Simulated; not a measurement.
Crystal: BiBrO.

```xyz
6
Lattice="3.9160 0.0000 0.0000 0.0000 3.9160 0.0000 0.0000 0.0000 8.0770" Properties=species:S:1:pos:R:3 pbc="T T T"
Bi    1.9580    0.0000    6.8331
Bi    0.0000    1.9580    1.2439
Br    1.9580    0.0000    2.8027
Br    0.0000    1.9580    5.2743
O     1.9580    1.9580    0.0000
O     0.0000    0.0000    0.0000
```

* Program: an electronic-structure code
* Task: relaxation of cell and atoms
* Functional: PBE
* Dispersion: D3(BJ)
* Potentials or basis: built-in PAW
* Cutoff: 420 eV (not typed: the program's choice for these potentials)
* k mesh: 7 × 7 × 4
* Occupations: fermi-dirac, width 0.05 eV
* Spin: no spin polarisation

At the start: volume 20.64 Å³/atom.

Question: How do energy, volume and symmetry change on relaxing?

Answer: It ends after 8 steps and the volume is 21.00 Å³/atom (+1.7 %); space group P4/nmm (No. 129, to 0.05 Å).

The path:
| step | energy change (eV) | largest force (eV/Å) | volume (Å³) |
| --- | --- | --- | --- |
| 1 | 0.0000 | 0.4014 | 123.86 |
| 2 | -0.0021 | 0.3805 | 126.07 |
| 3 | -0.0107 | 0.0226 | 125.96 |
| 4 | -0.0115 | 0.0015 | 125.66 |
| 5 | -0.0114 | 0.0012 | 125.72 |
| 6 | -0.0142 | 0.0013 | 125.72 |
| 7 | -0.0139 | 0.0009 | 125.98 |
| 8 | -0.0142 | 0.0009 | 125.98 |

Final structure:
```
Bi Br O
1.0
     3.93494    0.00000    0.00000
     0.00000    3.93494    0.00000
     0.00000    0.00000    8.13617
Bi Br O
2 2 2
Direct
  0.50000 0.00000 0.84490
  0.00000 0.50000 0.15510
  0.50000 0.00000 0.34537
  0.00000 0.50000 0.65463
  0.50000 0.50000 0.00000
  0.00000 0.00000 0.00000
```

Caveat: the plane-wave basis is chosen anew once the cell has moved, so the energies of steps on either side of that aren't comparable.

The PBE+D3(BJ) cell relaxation behind this (6 atoms in its input) took 11 s of wall time on 2 threads of AMD EPYC 9R45 (Zen 5), with a peak memory of 0.52 GiB. Launch command: `dft run input.yaml --threads 2 --pin off --max-ram 5632MiB --backend cpu --events-out ev --progress --plain --runs-dir out`. The host was shared, and the program was a development build.
